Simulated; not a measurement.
**How much do the gradients of AlN with Cr replacing Al depend on the method?**

Cell: a supercell of AlN (wurtzite type, P6_3mc) built from a structure deposited in the COD, with the ions relaxed around the defect (PBE).

```yaml
crystal:
  lattice:
    - [9.33900, 0.00000, 0.00000]
    - [-3.11300, 5.39187, 0.00000]
    - [0.00000, 0.00000, 9.96200]
  atoms:
    - { symbol: Cr, position: [0.11103, 0.33619, 0.99518] }
    - { symbol: Al, position: [0.11131, 0.33425, 0.50053] }
    - { symbol: Al, position: [0.11022, 0.83494, 0.00117] }
    - { symbol: Al, position: [0.11110, 0.83354, 0.49897] }
    - { symbol: Al, position: [0.44472, 0.33336, 0.00020] }
    - { symbol: Al, position: [0.44489, 0.33378, 0.49951] }
    - { symbol: Al, position: [0.44777, 0.83739, 0.00045] }
    - { symbol: Al, position: [0.44518, 0.83393, 0.49958] }
    - { symbol: Al, position: [0.77752, 0.33304, 0.00035] }
    - { symbol: Al, position: [0.77795, 0.33330, 0.49957] }
    - { symbol: Al, position: [0.77631, 0.82846, 0.00046] }
    - { symbol: Al, position: [0.77788, 0.83263, 0.49939] }
    - { symbol: Al, position: [0.22246, 0.16766, 0.24958] }
    - { symbol: Al, position: [0.22295, 0.16565, 0.74833] }
    - { symbol: Al, position: [0.22361, 0.66938, 0.24951] }
    - { symbol: Al, position: [0.22406, 0.67084, 0.74935] }
    - { symbol: Al, position: [0.55611, 0.16760, 0.25003] }
    - { symbol: Al, position: [0.55611, 0.16715, 0.75015] }
    - { symbol: Al, position: [0.55542, 0.66648, 0.24999] }
    - { symbol: Al, position: [0.55576, 0.66624, 0.75001] }
    - { symbol: Al, position: [0.88824, 0.16536, 0.24942] }
    - { symbol: Al, position: [0.88692, 0.16382, 0.74897] }
    - { symbol: Al, position: [0.88916, 0.66650, 0.25015] }
    - { symbol: Al, position: [0.88918, 0.66593, 0.74958] }
    - { symbol: N, position: [0.11118, 0.33540, 0.19204] }
    - { symbol: N, position: [0.11125, 0.33438, 0.69331] }
    - { symbol: N, position: [0.11134, 0.83448, 0.19162] }
    - { symbol: N, position: [0.11083, 0.83318, 0.68945] }
    - { symbol: N, position: [0.44445, 0.33328, 0.19108] }
    - { symbol: N, position: [0.44490, 0.33330, 0.69015] }
    - { symbol: N, position: [0.44573, 0.83496, 0.19127] }
    - { symbol: N, position: [0.44571, 0.83412, 0.69024] }
    - { symbol: N, position: [0.77818, 0.33348, 0.19111] }
    - { symbol: N, position: [0.77795, 0.33309, 0.69022] }
    - { symbol: N, position: [0.77744, 0.83186, 0.19126] }
    - { symbol: N, position: [0.77771, 0.83147, 0.68997] }
    - { symbol: N, position: [0.22223, 0.16773, 0.44101] }
    - { symbol: N, position: [0.22448, 0.16210, 0.93866] }
    - { symbol: N, position: [0.22267, 0.66710, 0.44091] }
    - { symbol: N, position: [0.22937, 0.68404, 0.93988] }
    - { symbol: N, position: [0.55587, 0.16711, 0.44066] }
    - { symbol: N, position: [0.55752, 0.16994, 0.94081] }
    - { symbol: N, position: [0.55577, 0.66679, 0.44062] }
    - { symbol: N, position: [0.55453, 0.66464, 0.94079] }
    - { symbol: N, position: [0.88938, 0.16664, 0.44097] }
    - { symbol: N, position: [0.87905, 0.15492, 0.93932] }
    - { symbol: N, position: [0.88903, 0.66630, 0.44058] }
    - { symbol: N, position: [0.88927, 0.66511, 0.94061] }
```

Atom numbers follow the list; atoms alike are taken as one site, whose name carries the number of the first.

First run. Computed with an electronic-structure code: DFT, PBE, plane waves and PAW, scalar-relativistic, collinear spin, 420 eV cutoff, Γ-centred 3×4×2 k-points, Fermi–Dirac smearing 0.01 eV. Start moments as typed (μB): 3 on each Cr, none on the rest.

| site | atom | V_zz (10²¹ V/m²) | η | m (μB) |
| --- | --- | --- | --- | --- |
| Cr | 1 | 7.33 | 0.74 | 2.18 |
| Al3 | 3 | -0.70 | 0.38 | 0.01 |
| Al5 | 5 | 0.45 | 0.87 | 0.00 |
| Al9 | 9 | 0.56 | 0.61 | 0.00 |
| Al13 | 13 | 0.63 | 0.33 | 0.00 |
| Al14 | 14 | 0.68 | 0.31 | 0.00 |
| Al15 | 15 | 0.66 | 0.20 | 0.00 |
| Al21 | 21 | 0.66 | 0.29 | 0.00 |
| N25 | 25 | 1.33 | 0.30 | -0.01 |
| N38 | 38 | 1.11 | 0.65 | 0.00 |
| N40 | 40 | -0.91 | 0.37 | 0.01 |
| N44 | 44 | -0.26 | 0.24 | 0.00 |
| N46 | 46 | -0.88 | 0.69 | 0.01 |
| N48 | 48 | -0.14 | 0.06 | 0.00 |

Second run. The same atoms and settings, except that the functional is r2SCAN and the cutoff is 500 eV.

Question: What does the second run give?

Answer: 

```json
{"site": "Cr", "atom": "1", "V_zz": "7.56", "η": "0.78", "change of V_zz": "+0.23", "m (μB)": "2.26"}
{"site": "Al3", "atom": "3", "V_zz": "-0.66", "η": "0.52", "change of V_zz": "+0.04", "m (μB)": "0.00"}
{"site": "Al5", "atom": "5", "V_zz": "0.48", "η": "0.74", "change of V_zz": "+0.03", "m (μB)": "0.00"}
{"site": "Al9", "atom": "9", "V_zz": "0.57", "η": "0.51", "change of V_zz": "+0.01", "m (μB)": "0.00"}
{"site": "Al13", "atom": "13", "V_zz": "0.63", "η": "0.25", "change of V_zz": "0.00", "m (μB)": "0.00"}
{"site": "Al14", "atom": "14", "V_zz": "0.64", "η": "0.34", "change of V_zz": "-0.04", "m (μB)": "0.00"}
{"site": "Al15", "atom": "15", "V_zz": "0.65", "η": "0.17", "change of V_zz": "-0.01", "m (μB)": "0.00"}
{"site": "Al21", "atom": "21", "V_zz": "0.66", "η": "0.20", "change of V_zz": "0.00", "m (μB)": "0.00"}
{"site": "N25", "atom": "25", "V_zz": "1.27", "η": "0.34", "change of V_zz": "-0.06", "m (μB)": "0.00"}
{"site": "N38", "atom": "38", "V_zz": "1.21", "η": "0.62", "change of V_zz": "+0.10", "m (μB)": "0.00"}
{"site": "N40", "atom": "40", "V_zz": "-1.34", "η": "0.40", "change of V_zz": "-0.43", "m (μB)": "0.01"}
{"site": "N44", "atom": "44", "V_zz": "-0.30", "η": "0.19", "change of V_zz": "-0.04", "m (μB)": "0.00"}
{"site": "N46", "atom": "46", "V_zz": "-1.19", "η": "0.65", "change of V_zz": "-0.31", "m (μB)": "0.01"}
{"site": "N48", "atom": "48", "V_zz": "-0.15", "η": "0.32", "change of V_zz": "-0.01", "m (μB)": "0.00"}
```

The largest change of V_zz along a kept axis is on N40, from -0.91 to -1.34. The whole tensor moves most on Cr, by 1.29 along its most changed direction. In per cent, |V_zz| changes by +3 on Cr, -6 to +2 on Al, -5 to +48 on N (all sites that start above 0.5). Where |V_zz| stays above 0.1 and the axes keep their order, η moves most on N48, from 0.06 to 0.32. On N37 (not in the table) the largest principal value lies along another axis in the second run, so the two V_zz can't be compared directly. The table leaves out 34 of the 48 sites, with |V_zz| up to 0.81; their tensors move by 0.04 at most along any direction. The statements above cover all sites.

The defect repeats with the cell of 48 atoms, so it feels its images: sites between two images don't show the values beside a lone defect, and zeros or small values of η there can come from the images' arrangement. Al and N carry a gradient in the pure host already, so the values there aren't the defect's effect alone.
For the first run: The centre was started off its lattice site, so that it could distort. With a gap of 0.1 eV on this mesh, small gradients can still move by 0.1 × 10²¹ V/m² or more as the k-mesh gets denser.
For the second run: The program didn't check the stability of this electronic state in full, so a lower one may lie near. With these PAW files V_zz is typically within 2 to 3 % of all-electron values, but misses above 10 % occur on Al. With a gap of 0.7 eV on this mesh, small gradients can still move by 0.1 × 10²¹ V/m² or more as the k-mesh gets denser.

Run times: of two timed runs behind this (inputs of 48 atoms), the shorter took 5.4 min of wall time and the longer 11 min, on 4 threads of Arm Neoverse V2 or Intel Xeon Platinum 8259CL (Skylake/Cascade Lake). Launch command: `dft run input.yaml --threads 4 --pin off --max-ram 10240MiB --backend cpu --events-out ev --progress --plain --runs-dir out`. The machines were shared with other jobs. The program was a development build.
